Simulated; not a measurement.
# ZrO2 (Pca2_1): notebook, part 2 of 2

Earlier steps stand in the parts before.

## 3. Relaxation of cell and atoms, PBE+D4

Input file input.yaml:

```yaml
crystal:
  lattice:
    - [5.26, 0.0, 0.0]
    - [0.0, 5.068, 0.0]
    - [0.0, 0.0, 5.077]
  atoms:
    - { symbol: Zr, position: [0.53, 0.733, 0.25] }
    - { symbol: Zr, position: [0.47, 0.267, 0.75] }
    - { symbol: Zr, position: [0.03, 0.267, 0.25] }
    - { symbol: Zr, position: [0.97, 0.733, 0.75] }
    - { symbol: O, position: [0.729, 0.463, 0.5] }
    - { symbol: O, position: [0.271, 0.537, 0.0] }
    - { symbol: O, position: [0.229, 0.537, 0.5] }
    - { symbol: O, position: [0.771, 0.463, 0.0] }
    - { symbol: O, position: [0.861, 0.932, 0.394] }
    - { symbol: O, position: [0.139, 0.068, 0.894] }
    - { symbol: O, position: [0.361, 0.068, 0.394] }
    - { symbol: O, position: [0.639, 0.932, 0.894] }
hamiltonian:
  xc: pbe
  pseudopotentials: { kind: paw }
  dispersion: d4
kpoints:
  mp_grid: { grid: [5, 5, 5] }
scf:
  occupations: { method: fermi_dirac, width: 0.05 }
output:
  forces: true
  stress: true
  eigenvalues: true
  write_density: true
  write_potential: true
  elf: true
  volumetric_format: npy
relax:
  f_tol: 0.01
  max_steps: 40
  cell: { stress_tol: 0.05 }
```

Potentials or basis: built-in PAW.

On the command line:

```
> dft run input.yaml --threads 4 --pin off --max-ram 11264MiB --backend cpu --events-out ev --progress --plain --runs-dir out
```

The log of the run:

```text
Warning: RAYON_NUM_THREADS=4 ignored (pool sized by the plan → 4); use --threads N
Engine: dft, aarch64-unknown-linux-gnu
Pseudopotentials: kind: paw
Pseudopotential: Zr, paw, valence charge 12, recommended cutoff 420 eV (normal), Zr.paw
Pseudopotential: O, paw, valence charge 6, recommended cutoff 420 eV (normal), O.paw
Functional definition: PBE
  parameter kappa = 0.804
  parameter beta = 0.06672455060314922
  exchange = pbe_x(kappa = kappa, mu = beta*pi^2/3)
  correlation = pbe_c(beta = beta)
Crystal: 12 atoms, lattice volume = 135.341 Å³
Basis set: ecut = 420 eV, 2629 PW (Γ), exchange–correlation on 72×72×72 points (8 copies of the dense FFT grid, shifted against one another)
Bands: 60, of which v1, the nominal top of the filled ones, is band 48 counted from 1 (47 counted from 0)
Symmetry: 4 space group operations
Space group: Pca21 (ITA 29), of the structure as read, at distance tolerance 5.1e-5 Å
k-points: 27 of 125 (time reversal used)
Non-local potential: Zr, projectors of the file, l = 0: 3, l = 1: 2, l = 2: 2, l = 3: 2
Non-local potential: O, projectors of the file, l = 0: 2, l = 1: 2, l = 2: 1
[... 141 lines left out ...]
        0.000000      -0.003122       0.000000
       -0.000000       0.000000      -0.002102
  P = ⅓ Tr σ = -0.0008 GPa (-0.008 kbar)
--- Band table (eV; the first three rows and the last of 27) ---
  k-point 0: bands = ["-36.5246", "-36.4662", "-36.4645", "-36.4611", "-15.1082", "-15.1070", "-15.0824", "-14.6983", "-14.6191", "-14.5915", "-14.5884", "-14.5546", "-14.5361", "-14.4186", "-14.3966", "-14.3875", "-6.6000", "-5.5071", "-5.3464", "-5.3425", "-4.6465", "-4.6397", "-4.5842", "-4.3841", "5.9559", "6.0786", "6.1848", "6.5452", "6.7521", "6.7944", "8.1171", "8.1487", "8.2261", "8.3262", "8.6773", "8.8172", "9.0927", "9.1267", "9.2411", "9.5855", "9.6291", "9.9172", "10.0430", "10.1696", "10.3264", "10.8350", "10.9680", "11.0849", "15.4971", "15.5156", "15.7199", "16.0052", "16.0371", "16.3364", "16.4963", "16.7997", "16.9973", "17.3436", "17.4392", "17.5125"]
  k-point 1: bands = ["-36.5185", "-36.4672", "-36.4660", "-36.4646", "-15.0649", "-15.0542", "-15.0527", "-14.7426", "-14.6347", "-14.6086", "-14.6034", "-14.5552", "-14.5117", "-14.4479", "-14.4344", "-14.4115", "-6.4298", "-5.4847", "-5.3555", "-5.3171", "-4.7608", "-4.6373", "-4.5891", "-4.4548", "6.0873", "6.1310", "6.3625", "6.6360", "6.8373", "7.1644", "7.8637", "7.9152", "8.1357", "8.3092", "8.4513", "8.8869", "8.9423", "9.0335", "9.1277", "9.6143", "9.7467", "9.8162", "10.0565", "10.2177", "10.2376", "10.7795", "10.9109", "10.9898", "15.2821", "15.5221", "15.6935", "15.9354", "16.1850", "16.4221", "16.4925", "16.5387", "17.1989", "17.5740", "17.5804", "17.5806"]
  k-point 2: bands = ["-36.5027", "-36.4831", "-36.4655", "-36.4650", "-14.9703", "-14.9556", "-14.9273", "-14.8547", "-14.7371", "-14.6622", "-14.5863", "-14.5851", "-14.4974", "-14.4814", "-14.4714", "-14.4463", "-5.9940", "-5.5010", "-5.4331", "-5.3843", "-4.8243", "-4.6371", "-4.6190", "-4.6019", "6.1958", "6.4217", "6.8943", "6.9688", "7.2760", "7.4021", "7.4692", "7.4700", "7.6514", "8.3204", "8.3818", "8.5430", "8.8406", "9.0992", "9.1812", "9.2084", "9.2271", "9.6595", "10.1812", "10.2636", "10.6210", "10.7665", "10.8281", "10.8530", "15.0914", "15.2915", "15.5911", "15.7426", "16.4530", "16.5123", "16.5153", "16.5745", "17.4986", "17.5898", "17.6625", "17.6652"]
  k-point 26: bands = ["-36.4857", "-36.4802", "-36.4761", "-36.4739", "-15.0808", "-15.0628", "-15.0429", "-15.0112", "-14.5697", "-14.5428", "-14.5149", "-14.4996", "-14.4780", "-14.4629", "-14.4470", "-14.4370", "-5.7948", "-5.6842", "-5.6175", "-5.5883", "-4.6534", "-4.5936", "-4.5801", "-4.5031", "6.7883", "6.9795", "7.0365", "7.0762", "7.1975", "7.2454", "7.3608", "7.4998", "8.1665", "8.3868", "8.5386", "8.5966", "8.8628", "8.9710", "9.1164", "9.3590", "9.5156", "9.6224", "9.6460", "9.8372", "10.0999", "10.3045", "10.3564", "10.5143", "15.0213", "15.2790", "15.2888", "15.5266", "16.0148", "16.1671", "16.2753", "16.4697", "16.8965", "17.1749", "17.2667", "17.5749"]
--- Relaxed structure (7 steps of the walk, 7 accepted, 2 SCFs on fresh bases) ---
  F+E_penalty+E_count = -21298.28650327 eV   max|allowed force component| = 4.803e-4 eV/Å   (the final SCF, on the basis selected at the relaxed cell)
  cell:  # Å, volume = 136.7490 Å³
    - [5.288913887812038, 0.0, 0.0]
    - [0.0, 5.071959587119714, 0.0]
    - [0.0, 0.0, 5.097789977830292]
  atoms:
    - { symbol: Zr, position: [0.5307787919976341, 0.733516269585961, 0.251802763072014] }
    - { symbol: Zr, position: [0.4692212080023658, 0.26648373041403933, 0.751802763072014] }
    - { symbol: Zr, position: [0.03077879199763422, 0.26648373041403933, 0.251802763072014] }
    - { symbol: Zr, position: [0.9692212080023658, 0.733516269585961, 0.751802763072014] }
    - { symbol: O, position: [0.7294317435282878, 0.46298975013461996, 0.4997532919020914] }
    - { symbol: O, position: [0.2705682564717123, 0.5370102498653803, -0.0002467080979085287] }
    - { symbol: O, position: [0.2294317435282877, 0.5370102498653803, 0.4997532919020914] }
    - { symbol: O, position: [0.7705682564717123, 0.46298975013461996, -0.00024670809790852867] }
    - { symbol: O, position: [0.8663900677771347, 0.9318677030366298, 0.3924439450258945] }
    - { symbol: O, position: [0.13360993222286513, 0.06813229696337046, 0.8924439450258945] }
    - { symbol: O, position: [0.36639006777713484, 0.06813229696337046, 0.3924439450258945] }
    - { symbol: O, position: [0.633609932222865, 0.9318677030366298, 0.8924439450258945] }
```

v_z.tsv:

```text
# z_ang	v_es[eV]	v_tot[eV]
# format = dft-planar-average/11
# xc	pbe
# density_cutoff_ev	1680
# datasets	Zr=:simpson_from_first_knot:soft	O=:simpson_from_first_knot:soft
# lattice	5.288913888	0.000000000	0.000000000
# lattice	0.000000000	5.071959587	0.000000000
# lattice	0.000000000	0.000000000	5.097789978
# sites	12
# site	40	2.807243324	3.720364876	1.283637602
# site	40	2.481670563	1.351594711	3.832532591
# site	40	0.162786380	1.351594711	1.283637602
# site	40	5.126127507	3.720364876	3.832532591
# site	8	3.857901679	2.348265302	2.547637323
# site	8	1.431012209	2.723694285	-0.001257666
# site	8	1.213444735	2.723694285	2.547637323
# site	8	4.075469153	2.348265302	-0.001257666
# site	8	4.582262462	4.726395330	2.000596810
# site	8	0.706651426	0.345564257	4.549491799
# site	8	1.937805518	0.345564257	2.000596810
# site	8	3.351108370	4.726395330	4.549491799
0.000000	7.750013e0	-3.921519e0
0.141605	8.754896e0	-2.303855e0
0.283211	9.154661e0	-1.377938e0
0.424816	9.076610e0	-1.103360e0
0.566421	8.503981e0	-1.481662e0
0.708026	7.165942e0	-2.805367e0
[... 28 lines left out ...]
4.814579	5.778785e0	-6.801402e0
4.956185	6.661313e0	-5.530421e0
```

Run time: 59 s. Hardware: 4 threads of Arm Neoverse V2, shared host; peak memory 0.55 GiB.

Results:

| Property | Result |
| --- | --- |
| Free energy | -21298.2865 eV |
| Relaxed volume | 11.40 Å³/atom |
| Relaxed cell | a = 5.289 Å, b = 5.072 Å, c = 5.098 Å, α = 90.00°, β = 90.00°, γ = 90.00° |
| Space group after relaxing (to 0.05 Å) | Pca2_1 (No. 29) |
| Energy gained by relaxing | 2.3 meV/atom |
| Ionic steps | 9 |
| Pressure after relaxing | 0.0 GPa |
| Band gap on the k mesh | 3.90 eV, indirect (least direct gap 4.08 eV) |

Step by step:
| step | energy change (eV) | largest force (eV/Å) | volume (Å³) |
| --- | --- | --- | --- |
| 1 | 0.0000 | 0.2457 | 135.34 |
| 2 | -0.0151 | 0.0975 | 137.05 |
| 3 | -0.0190 | 0.0748 | 136.90 |
| 4 | -0.0205 | 0.0969 | 136.64 |
| 5 | -0.0219 | 0.0121 | 136.65 |
| 6 | -0.0217 | 0.0061 | 136.70 |
| 7 | -0.0279 | 0.0062 | 136.70 |
| 8 | -0.0277 | 0.0005 | 136.75 |
| 9 | -0.0279 | 0.0005 | 136.75 |

Final structure:
```cif
data_structure
_symmetry_space_group_name_H-M 'P 1'
_symmetry_Int_Tables_number 1
_cell_length_a 5.2889
_cell_length_b 5.0720
_cell_length_c 5.0978
_cell_angle_alpha 90.000
_cell_angle_beta 90.000
_cell_angle_gamma 90.000
_cell_volume 136.75
loop_
_atom_site_label
_atom_site_type_symbol
_atom_site_fract_x
_atom_site_fract_y
_atom_site_fract_z
_atom_site_occupancy
Zr1 Zr 0.53078 0.73352 0.25180 1
Zr2 Zr 0.46922 0.26648 0.75180 1
Zr3 Zr 0.03078 0.26648 0.25180 1
Zr4 Zr 0.96922 0.73352 0.75180 1
O1 O 0.72943 0.46299 0.49975 1
O2 O 0.27057 0.53701 0.99975 1
O3 O 0.22943 0.53701 0.49975 1
O4 O 0.77057 0.46299 0.99975 1
O5 O 0.86639 0.93187 0.39244 1
O6 O 0.13361 0.06813 0.89244 1
O7 O 0.36639 0.06813 0.39244 1
O8 O 0.63361 0.93187 0.89244 1
```

Caveat: odd divisions of the mesh miss points on the zone boundary, where band edges often lie, so the gap on the mesh can be too wide; the plane-wave basis is chosen anew once the cell has moved, so the energies of steps on either side of that aren't comparable; the pressure holds a Pulay correction of +0.7 GPa for the finite cutoff. A k mesh can miss the band edges.
